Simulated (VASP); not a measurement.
Crystal: CuO (Tenorite).

```xyz
4
Lattice="2.3418 -1.7113 0.0000 2.3418 1.7113 0.0000 -0.8500 0.0000 5.0579" Properties=species:S:1:pos:R:3 pbc="T T T"
Cu    0.7459   -0.8557    2.5289
Cu    1.1709    0.8557    0.0000
O     1.7043    0.2793    3.7934
O     2.1293   -0.2793    1.2645
```

```yaml
Program: VASP 6.6.1
Task: relaxation of cell and atoms
Functional: LDA
Potentials_or_basis: VASP PAW LDA potentials, release 64 (Cu, O)
Cutoff: 600 eV
k_mesh: 8 × 8 × 4
Occupations: fermi-dirac, width 0.05 eV
Spin: no spin polarisation
```

At the start: pressure -8.9 GPa; volume 10.13 Å³/atom.

Question: Where does the relaxation end?

Answer: Over 42 steps the energy falls by 45.7 meV/atom and the volume is 10.30 Å³/atom (+1.6 %); space group Cccm (No. 66, to 0.05 Å).

Step by step:
| step | energy change (eV) | largest force (eV/Å) | pressure (GPa) | volume (Å³) |
| --- | --- | --- | --- | --- |
| 1 | 0.0000 | 0.4420 | -8.94 | 40.54 |
| 3 | -0.0653 | 0.2301 | 0.62 | 38.67 |
| 5 | -0.0723 | 0.1587 | 0.79 | 38.74 |
| 7 | -0.0870 | 0.0116 | 0.23 | 39.21 |
| 9 | -0.1126 | 0.1583 | -5.05 | 41.20 |
| 11 | -0.1203 | 0.1585 | -4.84 | 41.33 |
| 13 | -0.1474 | 0.1391 | -4.30 | 41.83 |
| 15 | -0.1570 | 0.1037 | -4.03 | 42.09 |
| 17 | -0.1691 | 0.0678 | -0.06 | 41.12 |
| 19 | -0.1701 | 0.0649 | 0.07 | 41.09 |
| 21 | -0.1729 | 0.0456 | -0.22 | 40.98 |
| 23 | -0.1737 | 0.0518 | 0.21 | 40.94 |
| 25 | -0.1748 | 0.0579 | 0.93 | 40.80 |
| 27 | -0.1774 | 0.0703 | 0.34 | 40.96 |
| 29 | -0.1777 | 0.0976 | -2.10 | 41.53 |
| 31 | -0.1805 | 0.0783 | -0.63 | 41.23 |
| 33 | -0.1824 | 0.0072 | 0.28 | 41.11 |
| 35 | -0.1828 | 0.0141 | 0.02 | 41.16 |
| 37 | -0.1828 | 0.0051 | -0.04 | 41.19 |
| 39 | -0.1829 | 0.0046 | 0.07 | 41.17 |
| 41 | -0.1829 | 0.0025 | 0.04 | 41.18 |
| 42 | -0.1829 | 0.0004 | 0.02 | 41.19 |

Final structure:
```cif
data_structure
_symmetry_space_group_name_H-M 'P 1'
_symmetry_Int_Tables_number 1
_cell_length_a 2.8539
_cell_length_b 2.8539
_cell_length_c 5.0597
_cell_angle_alpha 90.129
_cell_angle_beta 90.129
_cell_angle_gamma 88.236
_cell_volume 41.19
loop_
_atom_site_label
_atom_site_type_symbol
_atom_site_fract_x
_atom_site_fract_y
_atom_site_fract_z
_atom_site_occupancy
Cu1 Cu 0.50000 0.00000 0.50000 1
Cu2 Cu 0.00000 0.50000 0.00000 1
O1 O 0.49917 0.50083 0.75000 1
O2 O 0.50083 0.49917 0.25000 1
```

Caveat: the run has no spin polarisation.

Run time: the LDA cell relaxation behind this (4 atoms in its input) took 20 min of wall time on 2 MPI ranks of Intel Xeon Platinum 8259CL (Skylake/Cascade Lake). The command was `mpirun -np 2 vasp_std > vasp.out`. The host was shared with other jobs.
